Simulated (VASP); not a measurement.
## CaPd in VASP: convergence with ENAUG

Input of the first run (ENAUG 300); the others differ in this setting and in those tied to it:

Contents of INCAR:

```
PREC = Medium
ENCUT = 520
EDIFF = 1E-7
ISMEAR = 1
SIGMA = 0.1
LREAL = F
LASPH = T
NELM = 60
ALGO = Normal
ISIF = 2
LWAVE = F
LCHARG = F
GGA = PE
NBANDS = 17
ENAUG = 300
```

KPOINTS

```
Automatic mesh
0
Gamma
  6 6 6
```

POSCAR

```
CaPd
1.0
    3.5056854800      0.0000000000      0.0000000000
    0.0000000000      3.5056854800      0.0000000000
    0.0000000000      0.0000000000      3.5056854800
Pd Ca
1 1
Direct
    0.4994670000      0.4928060000      0.4990220000
    0.0038770000     -0.0003320000     -0.0004770000
```

Potentials or basis: VASP PAW PBE potentials, release 64 (Pd, Ca_sv).

Run with:

```console
$ cat potpaw_PBE.64/Pd/POTCAR potpaw_PBE.64/Ca_sv/POTCAR > POTCAR
$ mpirun -np 1 vasp_std > vasp.out
```

The cell isn't the ideal one: atoms moved at random, drawn with an rms of 0.02 Å.

The cell comes from a database or a generator and needn't be the stable form of this composition.

Hardware: 1 thread of Intel(R) Xeon(R) Platinum 8375C CPU @ 2.90GHz (Ice Lake) (shared host).

| ENAUG | energy less the tightest run, at zero smearing (meV/atom) | largest force (eV/Å) | SCF cycles | CPU time (s) | peak memory (GiB) |
| --- | --- | --- | --- | --- | --- |
| 300 | -0.85 | 0.080 | 13 | 26 | 0.18 |
| 400 | 0.04 | 0.075 | 13 | 36 | 0.18 |
| 500 | 0.07 | 0.075 | 13 | 24 | 0.18 |
| 700 | -0.02 | 0.077 | 13 | 32 | 0.18 |
| 900 | -0.01 | 0.077 | 13 | 57 | 0.19 |
| 1200 | 0.02 | 0.076 | 13 | 37 | 0.19 |
| 1600 | 0.00 | 0.076 | 13 | 26 | 0.2 |

Against the tightest run, the energy stays within 1 meV/atom from 300 on; the largest force stays within 0.005 eV/Å from 300 on. The tightest run that finished is the yardstick and may itself not be fully converged.
